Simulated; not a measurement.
Crystal: TiPd.

```
Pd Ti
1.0
     3.18000    0.00000    0.00000
     0.00000    3.18000    0.00000
     0.00000    0.00000    3.18000
Pd Ti
1 1
Cartesian
  0.0000 0.0000 0.0000
  1.5900 1.5900 1.5900
```

Base run:

| Property | Result |
| --- | --- |
| Program | unnamed code |
| Functional | LDA |
| Potentials or basis | all-electron LAPW, scalar-relativistic |
| Cutoff | 253 eV (chosen from the basis error) |
| Basis error allowed | 0.001 eV/atom |
| k mesh | 8 × 8 × 8 |
| Occupations | fermi-dirac, width 0.05 eV |
| Spin | no spin polarisation |

Its results: pressure -11.5 GPa.

**Question.** After a change of settings the same cell gave: pressure 3.2 GPa. Which change was it?
A. functional from LDA to PBE; occupations from fermi-dirac, width 0.05 eV to gaussian, width 0.026 eV
B. functional from LDA to PBE
C. functional from LDA to RPBE

**Answer.** C.

RPBE binds less tightly than LDA, so the same cell stands under more pressure.

Timing: 8 timed runs behind this (inputs of 2 atoms) needed 19 to 27 s of wall time each (median 22 s), on one thread of Intel Xeon at 2.5 GHz (Skylake/Cascade Lake). The hosts were shared with other jobs. The program was a development build.
